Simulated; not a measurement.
CaF2:

```
CELL_PARAMETERS angstrom
3.74957 0.00000 0.00000
0.00000 3.74957 0.00000
0.00000 0.00000 3.02289
ATOMIC_POSITIONS crystal
Ca 0.00000 0.00000 0.50000
F 0.50000 0.00000 0.00000
F 0.00000 0.50000 0.00000
```

The cell comes from a database or a generator and needn't be the stable form of this composition.

Program: an electronic-structure code. Alike in all runs: task band structure; potentials or basis built-in PAW; no spin polarisation; cell as given; smearing fermi-dirac 0.05 eV.

Q: Order these runs on this cell by their band gap on the k mesh, lowest first.
A. level LDA; k mesh 7 × 7 × 9; cutoff (eV) 420; points for each segment of the path 14
B. level r2SCAN; k mesh 7 × 7 × 9; cutoff (eV) 500; points for each segment of the path 14
C. level PBE0; k mesh 4 × 4 × 6; cutoff (eV) 420; points for each segment of the path 4
D. level PBE; k mesh 7 × 7 × 9; cutoff (eV) 420; points for each segment of the path 14

A: A (4.96 eV), D (5.21 eV), B (5.87 eV), C (8.26 eV).

Caveats: the k mesh misses the band edges, so the gap on the mesh is wider than the one along the path (some runs).

A k mesh can miss the band edges, odd and even meshes differently.

Wall-clock times with 3 atoms in the input: PBE band structure, 5 s on one thread; LDA band structure, 5.8 s on one thread; r2SCAN band structure, 8.3 s on one thread; PBE0 band structure, 2.1 min on 2 threads. They ran on Intel Xeon at 2.3 GHz or Intel Xeon at 2.7 GHz. This isn't a like-for-like benchmark. The hosts were shared with other jobs. The program was a development build.
